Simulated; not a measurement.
# CaF2: a test of stability by relaxation, part 2 of 2

The task, for CaF2: break the symmetry and see whether a relaxation comes back.

DFT r2SCAN, scalar-relativistic, plane waves, PAW. The steps go on from the part before.

## 5. Relaxation of the disturbed structure

The input, input.yaml:

```yaml
crystal:
  lattice:
    - [0.0, -2.7194476592, -2.7194476592]
    - [-2.7194476592, 0.0, -2.7194476592]
    - [2.7194476592, 2.7194476592, -5.4388953184]
  atoms:
    - { symbol: Ca, position: [0.0351986367, -0.0268416716, -0.0068917575] }
    - { symbol: Ca, position: [0.4648013633, 0.5268416716, 0.5068917575] }
    - { symbol: F, position: [0.1547757953, 0.1180362488, 0.627507747] }
    - { symbol: F, position: [0.5952242047, 0.6319637512, 0.122492253] }
    - { symbol: F, position: [0.3804598898, 0.3856552346, 0.8542037371] }
    - { symbol: F, position: [0.8695401102, 0.8643447654, 0.3957962629] }
basis:
  ecutwfc: 500
kpoints:
  mp_grid: { grid: [6, 6, 6] }
hamiltonian:
  xc: r2scan
scf:
  occupations: { method: gaussian, width: 0.05 }
output:
  forces: true
  stress: true
  eigenvalues: true
relax:
  adjacent_minimum: "off"
  f_tol: 0.01
  max_steps: 80
  cell: { stress_tol: 0.1 }
```

The run is started by

```sh
dft run input.yaml --threads 2 --pin off --max-ram 5120MiB --backend cpu --events-out ev --progress --plain --runs-dir out
```

The log of the run:

```text
Warning: RAYON_NUM_THREADS=2 ignored (pool sized by the plan → 2); use --threads N
Engine: dft, x86_64-unknown-linux-gnu
Pseudopotentials: kind: paw
Pseudopotential: Ca, paw, valence charge 10, recommended cutoff 500 eV (meta_gga), Ca.paw
Pseudopotential: F, paw, valence charge 7, recommended cutoff 500 eV (meta_gga), F.paw
Functional definition: r2SCAN
  parameter k0 = 0.174
  parameter k1 = 0.065
  parameter a1 = 4.9479
  exchange = r2scan_x(k0 = k0, k1 = k1, a1 = a1)
  correlation = r2scan_c
Crystal: 6 atoms, lattice volume = 80.446 Å³
Basis set: ecut = 500 eV, 1973 PW (Γ), exchange–correlation on 120×120×200 points (64 copies of the dense FFT grid, shifted against one another)
Bands: 30, of which v1, the nominal top of the filled ones, is band 24 counted from 1 (23 counted from 0)
Symmetry: 1 space group operations
Space group: P1 (ITA 1), of the structure as read, at distance tolerance 4.3e-5 Å
k-points: 112 of 216 (time reversal used)
Non-local potential: Ca, projectors of the file, l = 0: 3, l = 1: 2, l = 2: 2
Non-local potential: F, projectors of the file, l = 0: 2, l = 1: 2, l = 2: 1
PAW form: soft (Blöchl's): semilocal exchange-correlation on the pseudo side does not see the compensation charge
PAW frozen core: Ca, regenerated for the run's functional (the file was generated under x = pbe(κ = 0.804, μ = 0.2195149727645171), c = pbe(β = 0.06672455060314922))
PAW frozen core: F, regenerated for the run's functional (the file was generated under x = pbe(κ = 0.804, μ = 0.2195149727645171), c = pbe(β = 0.06672455060314922))
PAW one-centre angular grid: Ca, 302 points (default); XC on 160 Gauss nodes
PAW one-centre angular grid: F, 302 points (default); XC on 160 Gauss nodes
Initial density: superposition of atomic densities (neutral atoms: chi_scale 0, normalization atom), corrected by the library's trained network
Initial wavefunctions: pseudopotential atomic-orbital guess
Functional: x = r2scan, c = r2scan; τ floored in thin density (d = 2e-4 eV/Å³)
SCF iter   1: F=—  HF=-6895.782839 eV  |F-HF|=—  |Δ(HF+E_count)|=         —  Δρ=1.02e-2  dr2=7.95e-2  dr2_τ=1.48e-1  ethr=1.77e-3  ⟨swp⟩=8.8  Hψ=18316  notcnv=0  defer=1
preconditioner: auto → Resta (q_TF=auto, 2.503 Å⁻¹)  ε∞=3.0  [insulator: Δε(μ)=8.137 eV  Ē_g=19.528 eV  σ=0.050 eV  W_gap=1.00  n_scr=22 (ndim 8)  ℏωp=27.5 eV  f_vac=0.115  D(μ)=0.00/eV (n_scr^D=0)  ε∞_Penn≈3.0]
SCF iter   2: F=—  HF=-6895.930621 eV  |F-HF|=—  |Δ(HF+E_count)|=   1.48e-1  Δρ=4.27e-3  dr2=7.15e-3  dr2_τ=1.62e-3  ethr=1.66e-4  ⟨swp⟩=2.2  Hψ=7217  notcnv=0  defer=199
SCF iter   3: F=—  HF=-6895.929292 eV  |F-HF|=—  |Δ(HF+E_count)|=   1.33e-3  Δρ=1.64e-3  dr2=1.44e-3  dr2_τ=1.67e-4  ethr=1.49e-5  ⟨swp⟩=2.8  Hψ=6036  notcnv=0  defer=199
SCF iter   4: F=—  HF=-6895.928903 eV  |F-HF|=—  |Δ(HF+E_count)|=   3.90e-4  Δρ=3.27e-4  dr2=4.31e-5  dr2_τ=9.67e-6  ethr=3.01e-6  ⟨swp⟩=2.0  Hψ=4852  notcnv=0  defer=199
SCF iter   5: F=—  HF=-6895.928919 eV  |F-HF|=—  |Δ(HF+E_count)|=   1.62e-5  Δρ=1.06e-4  dr2=5.12e-6  dr2_τ=6.76e-7  ethr=8.98e-8  ⟨swp⟩=2.8  Hψ=5796  notcnv=0  defer=199
SCF iter   6: F=—  HF=-6895.928918 eV  |F-HF|=—  |Δ(HF+E_count)|=   5.07e-7  Δρ=2.88e-5  dr2=4.33e-7  dr2_τ=7.46e-8  ethr=1.07e-8  ⟨swp⟩=2.1  Hψ=5557  notcnv=0  defer=199
SCF iter   7: F=-6895.928918 eV  HF=-6895.928918 eV  |F-HF|=1.50e-8  |Δ(HF+E_count)|=   1.86e-7  Δρ=5.39e-6  dr2=2.54e-8  dr2_τ=2.14e-9  ethr=2.08e-10  ⟨swp⟩=9.1  Hψ=14803  notcnv=0
SCF 1 converged in 7 iterations: F = -6895.928918 eV  dr2 = 2.54e-8
relax step   1: F+E_penalty+E_count = -6895.92891845 eV  Δ(F+E_penalty+E_count) = +0.000e0 eV  max|allowed force component| = 1.013e0 eV/Å  Δτ_max = 0.0000 Å  P = +2.428 GPa  Ω = 80.446 Å³  (7 SCF iters, dr2 threshold 1.00e-7 eV, accepted)
Crystal: 6 atoms, lattice volume = 79.922 Å³
Basis set: ecut = 500 eV, 1977 PW (Γ), exchange–correlation on 120×120×200 points (64 copies of the dense FFT grid, shifted against one another)
Initial density: handed on by an earlier stage of this run
Initial wavefunctions: those handed on with the density
iter 1 solved again at ethr=1.44e-4 eV; its pass at ethr=3.10e-3 eV (dr2=6.90e-2 eV) is discarded
SCF iter   1: F=—  HF=-6896.186344 eV  |F-HF|=—  |Δ(HF+E_count)|=         —  Δρ=1.37e-2  dr2=6.91e-2  dr2_τ=2.75e0  ethr=1.44e-4  ⟨swp⟩=1.1  Hψ=20426  notcnv=0
preconditioner: auto → Resta (q_TF=auto, 2.506 Å⁻¹)  ε∞=3.1  [insulator: Δε(μ)=7.874 eV  Ē_g=19.233 eV  σ=0.050 eV  W_gap=1.00  n_scr=22 (ndim 8)  ℏωp=27.6 eV  f_vac=0.115  D(μ)=0.00/eV (n_scr^D=0)  ε∞_Penn≈3.1]
SCF iter   2: F=—  HF=-6896.159357 eV  |F-HF|=—  |Δ(HF+E_count)|=   2.70e-2  Δρ=6.02e-3  dr2=1.24e-2  dr2_τ=3.37e-3  ethr=1.44e-4  ⟨swp⟩=3.2  Hψ=7409  notcnv=0
SCF iter   3: F=—  HF=-6896.158963 eV  |F-HF|=—  |Δ(HF+E_count)|=   3.94e-4  Δρ=2.40e-3  dr2=2.49e-3  dr2_τ=4.47e-4  ethr=2.57e-5  ⟨swp⟩=2.0  Hψ=6222  notcnv=0  defer=4
SCF iter   4: F=—  HF=-6896.158669 eV  |F-HF|=—  |Δ(HF+E_count)|=   2.94e-4  Δρ=7.23e-4  dr2=3.11e-4  dr2_τ=4.82e-5  ethr=5.20e-6  ⟨swp⟩=2.0  Hψ=4729  notcnv=0  defer=4
SCF iter   5: F=—  HF=-6896.158700 eV  |F-HF|=—  |Δ(HF+E_count)|=   3.11e-5  Δρ=1.44e-4  dr2=2.77e-5  dr2_τ=2.43e-6  ethr=6.47e-7  ⟨swp⟩=2.7  Hψ=5859  notcnv=0  defer=4
SCF iter   6: F=—  HF=-6896.158700 eV  |F-HF|=—  |Δ(HF+E_count)|=   1.43e-7  Δρ=5.92e-5  dr2=2.21e-6  dr2_τ=2.08e-7  ethr=5.77e-8  ⟨swp⟩=2.0  Hψ=4692  notcnv=0  defer=4
SCF iter   7: F=-6896.158699 eV  HF=-6896.158700 eV  |F-HF|=2.47e-7  |Δ(HF+E_count)|=   4.49e-8  Δρ=2.76e-5  dr2=4.12e-7  dr2_τ=3.67e-8  ethr=1.25e-9  ⟨swp⟩=6.4  Hψ=15170  notcnv=0
SCF 2 converged in 7 iterations: F = -6896.158699 eV  dr2 = 4.12e-7
relax step   2: F+E_penalty+E_count = -6896.15869942 eV  Δ(F+E_penalty+E_count) = -2.298e-1 eV  max|allowed force component| = 6.794e-1 eV/Å  Δτ_max = 0.1188 Å  P = +1.296 GPa  Ω = 79.922 Å³  energy of the carried Pulay correction = +3.796e-4 eV  (7 SCF iters, dr2 threshold 6.00e-7 eV, accepted)
Crystal: 6 atoms, lattice volume = 80.550 Å³
iter 1 solved again at ethr=3.32e-4 eV; its pass at ethr=3.10e-3 eV (dr2=1.60e-1 eV) is discarded
SCF iter   1: F=—  HF=-6896.187552 eV  |F-HF|=—  |Δ(HF+E_count)|=         —  Δρ=1.30e-2  dr2=1.61e-1  dr2_τ=1.31e0  ethr=3.32e-4  ⟨swp⟩=1.0  Hψ=20215  notcnv=0
preconditioner: auto → Resta (q_TF=auto, 2.503 Å⁻¹)  ε∞=3.0  [insulator: Δε(μ)=7.959 eV  Ē_g=19.221 eV  σ=0.050 eV  W_gap=1.00  n_scr=22 (ndim 8)  ℏωp=27.4 eV  f_vac=0.117  D(μ)=0.00/eV (n_scr^D=0)  ε∞_Penn≈3.0]
SCF iter   2: F=—  HF=-6896.247515 eV  |F-HF|=—  |Δ(HF+E_count)|=   6.00e-2  Δρ=5.51e-3  dr2=2.90e-2  dr2_τ=3.66e-3  ethr=3.32e-4  ⟨swp⟩=3.0  Hψ=7257  notcnv=0  defer=2
SCF iter   3: F=—  HF=-6896.238983 eV  |F-HF|=—  |Δ(HF+E_count)|=   8.53e-3  Δρ=1.65e-3  dr2=1.94e-3  dr2_τ=2.20e-4  ethr=6.04e-5  ⟨swp⟩=2.0  Hψ=6034  notcnv=0  defer=2
SCF iter   4: F=—  HF=-6896.239033 eV  |F-HF|=—  |Δ(HF+E_count)|=   4.99e-5  Δρ=7.14e-4  dr2=2.67e-4  dr2_τ=4.27e-5  ethr=4.04e-6  ⟨swp⟩=2.0  Hψ=4694  notcnv=0  defer=2
SCF iter   5: F=—  HF=-6896.239018 eV  |F-HF|=—  |Δ(HF+E_count)|=   1.49e-5  Δρ=1.87e-4  dr2=1.45e-5  dr2_τ=3.60e-6  ethr=5.56e-7  ⟨swp⟩=2.0  Hψ=5681  notcnv=0  defer=2
SCF iter   6: F=—  HF=-6896.239024 eV  |F-HF|=—  |Δ(HF+E_count)|=   5.89e-6  Δρ=5.36e-5  dr2=1.32e-6  dr2_τ=2.60e-7  ethr=3.03e-8  ⟨swp⟩=2.0  Hψ=4682  notcnv=0  defer=2
SCF iter   7: F=-6896.239025 eV  HF=-6896.239025 eV  |F-HF|=4.61e-9  |Δ(HF+E_count)|=   1.16e-6  Δρ=9.27e-6  dr2=4.11e-8  dr2_τ=4.91e-9  ethr=1.25e-9  ⟨swp⟩=6.2  Hψ=13736  notcnv=0
SCF 3 converged in 7 iterations: F = -6896.239025 eV  dr2 = 4.11e-8
relax step   3: F+E_penalty+E_count = -6896.23902548 eV  Δ(F+E_penalty+E_count) = -8.033e-2 eV  max|allowed force component| = 1.152e-2 eV/Å  Δτ_max = 0.1032 Å  P = -0.098 GPa  Ω = 80.550 Å³  energy of the carried Pulay correction = -7.529e-5 eV  (7 SCF iters, dr2 threshold 6.00e-7 eV, accepted)
Crystal: 6 atoms, lattice volume = 80.467 Å³
iter 1 solved again at ethr=2.93e-7 eV; its pass at ethr=3.10e-3 eV (dr2=1.41e-4 eV) is discarded
SCF iter   1: F=—  HF=-6896.238688 eV  |F-HF|=—  |Δ(HF+E_count)|=         —  Δρ=4.91e-4  dr2=1.60e-4  dr2_τ=2.11e-3  ethr=2.93e-7  ⟨swp⟩=2.6  Hψ=17896  notcnv=0
preconditioner: auto → Resta (q_TF=auto, 2.503 Å⁻¹)  ε∞=3.0  [insulator: Δε(μ)=8.032 eV  Ē_g=19.279 eV  σ=0.050 eV  W_gap=1.00  n_scr=22 (ndim 8)  ℏωp=27.5 eV  f_vac=0.116  D(μ)=0.00/eV (n_scr^D=0)  ε∞_Penn≈3.0]
SCF iter   2: F=—  HF=-6896.239331 eV  |F-HF|=—  |Δ(HF+E_count)|=   6.43e-4  Δρ=2.20e-4  dr2=3.59e-5  dr2_τ=3.79e-6  ethr=2.93e-7  ⟨swp⟩=2.0  Hψ=6050  notcnv=0
SCF iter   3: F=—  HF=-6896.239322 eV  |F-HF|=—  |Δ(HF+E_count)|=   8.37e-6  Δρ=6.14e-5  dr2=1.85e-6  dr2_τ=4.04e-7  ethr=7.48e-8  ⟨swp⟩=2.9  Hψ=6613  notcnv=0
SCF iter   4: F=—  HF=-6896.239323 eV  |F-HF|=—  |Δ(HF+E_count)|=   1.01e-6  Δρ=2.58e-5  dr2=3.16e-7  dr2_τ=5.80e-8  ethr=3.84e-9  ⟨swp⟩=2.1  Hψ=5518  notcnv=0
SCF iter   5: F=-6896.239323 eV  HF=-6896.239323 eV  |F-HF|=2.37e-9  |Δ(HF+E_count)|=   8.55e-8  Δρ=8.35e-6  dr2=3.22e-8  dr2_τ=5.75e-9  ethr=2.75e-10  ⟨swp⟩=5.5  Hψ=12910  notcnv=0
SCF 4 converged in 5 iterations: F = -6896.239323 eV  dr2 = 3.22e-8
relax step   4: F+E_penalty+E_count = -6896.23932335 eV  Δ(F+E_penalty+E_count) = -2.979e-4 eV  max|allowed force component| = 5.221e-4 eV/Å  Δτ_max = 0.0034 Å  P = -0.007 GPa  Ω = 80.467 Å³  energy of the carried Pulay correction = -1.519e-5 eV  (5 SCF iters, dr2 threshold 1.32e-7 eV, accepted)
Initial wavefunctions: pseudopotential atomic-orbital guess (no wavefunctions were taken with the density)
iter 1 solved again at ethr=2.21e-8 eV; its pass at ethr=3.10e-3 eV (dr2=1.06e-5 eV) is discarded
SCF iter   1: F=—  HF=-6896.239318 eV  |F-HF|=—  |Δ(HF+E_count)|=         —  Δρ=8.18e-6  dr2=3.18e-8  dr2_τ=6.21e-9  ethr=2.21e-8  ⟨swp⟩=3.1  Hψ=27948  notcnv=0
preconditioner: auto → Resta (q_TF=auto, 2.503 Å⁻¹)  ε∞=3.0  [insulator: Δε(μ)=8.031 eV  Ē_g=19.280 eV  σ=0.050 eV  W_gap=1.00  n_scr=22 (ndim 8)  ℏωp=27.5 eV  f_vac=0.116  D(μ)=0.00/eV (n_scr^D=0)  ε∞_Penn≈3.0]
SCF iter   2: F=—  HF=-6896.239319 eV  |F-HF|=—  |Δ(HF+E_count)|=   1.27e-6  Δρ=3.45e-6  dr2=6.56e-9  dr2_τ=1.31e-9  ethr=6.63e-11  ⟨swp⟩=2.0  Hψ=5925  notcnv=0
SCF iter   3: F=—  HF=-6896.239319 eV  |F-HF|=—  |Δ(HF+E_count)|=   4.89e-9  Δρ=1.78e-6  dr2=2.11e-9  dr2_τ=2.75e-10  ethr=1.37e-11  ⟨swp⟩=2.0  Hψ=4858  notcnv=0
SCF iter   4: F=-6896.239319 eV  HF=-6896.239319 eV  |F-HF|=2.55e-11  |Δ(HF+E_count)|=   2.08e-9  Δρ=2.03e-7  dr2=3.04e-11  dr2_τ=3.85e-12  ethr=1.00e-12  ⟨swp⟩=3.2  Hψ=14310  notcnv=0
SCF 5 converged in 4 iterations: F = -6896.239319 eV  dr2 = 3.04e-11
relax step   5: F+E_penalty+E_count = -6896.23931941 eV  Δ(F+E_penalty+E_count) = +3.940e-6 eV  max|allowed force component| = 4.547e-4 eV/Å  Δτ_max = 0.0000 Å  P = -0.009 GPa  Ω = 80.467 Å³  stress off target by 2.48e-2 GPa  SCF on the basis re-selected at this cell (its energy is not comparable with the rows above)  (4 SCF iters)
basis re-selected at this cell: Δ(F+E_penalty+E_count) = +3.940e-6 eV, ΔP = -0.002 GPa vs the last step (what re-selecting the basis moved, of the pressure what is left beyond the Pulay correction that the steps carried, after the strain that the cell walked since its last selection, with what the two solves' SCF thresholds leave and, on support functions, any second-order correction that the steps lacked; it is no measure of the basis error at this ecutwfc). This SCF's stress stands 2.48e-2 GPa from its target on what of the cell is left free (relax.cell.stress_tol is 1.00e-1 GPa) and its largest allowed force component is 4.55e-4 eV/Å (relax.f_tol is 1.00e-2 eV/Å): within both
SCF converged after 4 iterations
Free energy (F): -6896.239319 eV
Harris-Foulkes:  -6896.239319 eV  (|F-HF|=2.55e-11)
Internal energy: -6896.239319 eV  (E = F + TS)
E sigma→0 (E₀):  -6896.239319 eV
Fermi energy:    6.881543 eV
--- Per-component energies (eV) ---
  E_band       = -412.675263
  E_kinetic    = 1394.178744
  E_local      = -3560.629579  (includes V_loc(G=0)·N_el)
  E_nonlocal   = 416.818203
  E_hartree    = 1269.269696
  E_xc         = -595.016441
  E_vxc        = -858.996672  (∫ρ·V_xc dr)
  E_paw        = -2539.925364  (= ΣΔE_a)
  E_vpaw       = -400.382042  (= ΣTr[D̂ρ^β])
  E_aug_tail   = 0.004296  (compensation charges beyond the density's cutoff)
  E_vtau       = 57.792512  (kinetic-family band-sum trace: ∫τ·v_τ [+ j·A + Jᵃ·Aᵃ] dr)
  E_ewald      = -3280.371979
  E_core_change = -0.566897  (= ΣΔE_core)
  E_smearing   = -0.000000  (= −TS)
  E_closure    = -0.000000  (closes the sum)
  Σ components = -6896.239319   (vs F -6896.239319, Δ=0.00e0)
--- Forces (eV/Å), atoms counted from 1 ---
  atom   1  Ca    -0.00036371     0.00014742     0.00045448
  atom   2  Ca    -0.00014238    -0.00014247    -0.00004081
  atom   3  F      0.00003972     0.00006784     0.00005198
  atom   4  F      0.00020589     0.00016133    -0.00024001
  atom   5  F      0.00011711     0.00018167    -0.00006732
  atom   6  F      0.00014436    -0.00041403    -0.00015937
  max |Σ_I F_I| component: 1.75e-6 eV/Å
--- Stress (GPa, compression-positive) ---
       -0.008967      -0.003005      -0.015780
       -0.003005      -0.009233       0.004057
       -0.015780       0.004057      -0.008948
  P = ⅓ Tr σ = -0.0090 GPa (-0.090 kbar)
--- Band table (eV; the first three rows and the last of 112) ---
  k-point 0: bands = ["-34.3198", "-34.2841", "-18.2743", "-18.2259", "-17.8854", "-17.4605", "-14.4240", "-14.4240", "-14.3803", "-14.3803", "-14.3803", "-13.9687", "0.7310", "0.7314", "0.7319", "1.3396", "1.3404", "1.5836", "1.6080", "2.0189", "2.0201", "2.6046", "2.6049", "2.6052", "10.8970", "12.9077", "12.9077", "13.1032", "13.1059", "13.6199"]
  k-point 1: bands = ["-34.3175", "-34.2866", "-18.2874", "-18.2396", "-17.8400", "-17.4773", "-14.4211", "-14.4211", "-14.3833", "-14.3832", "-14.3552", "-13.9982", "0.7632", "0.7639", "0.7906", "1.2800", "1.2805", "1.5226", "1.6696", "2.0755", "2.0764", "2.5223", "2.5724", "2.5728", "11.0804", "12.9210", "12.9212", "13.0905", "13.0930", "13.3115"]
  k-point 2: bands = ["-34.3109", "-34.2931", "-18.3032", "-18.2706", "-17.7359", "-17.5309", "-14.4131", "-14.4131", "-14.3913", "-14.3913", "-14.2844", "-14.0777", "0.8545", "0.8551", "0.9506", "1.1440", "1.1440", "1.3735", "1.8247", "2.2044", "2.2048", "2.3121", "2.4819", "2.4822", "11.5664", "12.7998", "12.9573", "12.9580", "13.0554", "13.0575"]
  k-point 111: bands = ["-34.2783", "-34.2783", "-18.3139", "-18.3139", "-17.9126", "-17.9125", "-14.4566", "-14.4566", "-14.3269", "-14.3269", "-13.9869", "-13.9869", "0.6675", "0.6676", "1.1156", "1.1157", "1.2401", "1.2401", "2.2899", "2.2902", "2.3753", "2.3754", "2.4621", "2.4622", "12.1163", "12.1164", "13.4489", "13.4490", "13.7424", "13.7425"]
--- Relaxed structure (4 steps of the walk, 4 accepted, 1 SCFs on fresh bases) ---
  F+E_penalty+E_count = -6896.23931941 eV   max|allowed force component| = 4.547e-4 eV/Å   (the final SCF, on the basis selected at the relaxed cell)
  cell:  # Å, volume = 80.4666 Å³
    - [-0.0007304407275397422, -2.7195359061486926, -2.7195302048179175]
    - [-2.7203092986093327, 4.8158793274654334e-5, -2.720308804338732]
    - [2.718536125925834, 2.7200985320276367, -5.438892594787239]
  atoms:
    - { symbol: Ca, position: [3.331511905073882e-5, -1.4837200856327171e-5, 6.086280914516609e-6] }
    - { symbol: Ca, position: [0.4999782683789445, 0.500001044107897, 0.5000053129747759] }
    - { symbol: F, position: [0.12504529428549338, 0.12497971929762705, 0.6249886364432974] }
    - { symbol: F, position: [0.6250658654983234, 0.6249736092183147, 0.12498106574182438] }
    - { symbol: F, position: [0.3749662070333118, 0.37502146089663835, 0.8750061051249444] }
    - { symbol: F, position: [0.8749110496848757, 0.8750390036803788, 0.37501279343424293] }
```

Run time: 58 s. Hardware: 2 threads of Intel Xeon 6975P-C (Granite Rapids), shared host; peak memory 0.72 GiB.

Step by step:

```
step  E - E(step 1) (eV/cell)  largest force component (eV/Å)  pressure (GPa)  volume (Å³)
   1                   0.0000                          1.0132            2.43        80.45
   2                  -0.2298                          0.6794            1.30        79.92
   3                  -0.3101                          0.0115           -0.10        80.55
   4                  -0.3104                          0.0005           -0.01        80.47
   5                  -0.3104                          0.0005           -0.01        80.47
```

Step 1 is the start. Step 5 repeats the geometry before it on a plane-wave basis chosen anew for that cell, so its energy need not be comparable with the rows above.

|  | before | after | change |
| --- | --- | --- | --- |
| a (Å) | 3.846 | 3.846 | 0.0 % |
| b (Å) | 3.846 | 3.847 | 0.0 % |
| c (Å) | 6.661 | 6.661 | 0.0 % |
| volume (Å³/atom) | 13.41 | 13.41 | 0.0 % |
| shortest distance (Å) | 2.167 | 2.355 | +8.7 % |
| space group (0.01 Å) | P1 | Fm-3m | changed |

## 6. Summary of results

What follows sums up all 2 parts. Changes of volume or cell count from the first structure of part 1.

| quantity | value |
| --- | --- |
| cost of the disturbance | 51.7 meV/atom |
| end of the relaxation, from the reference | +0.0 meV/atom |
| final space group | Fm-3m (tolerance 0.05 Å; reference Fm-3m) |
| volume change | +0.03 % |

**Reading.** It comes back to the reference (within 1.5 meV/atom), so the structure resists this disturbance.
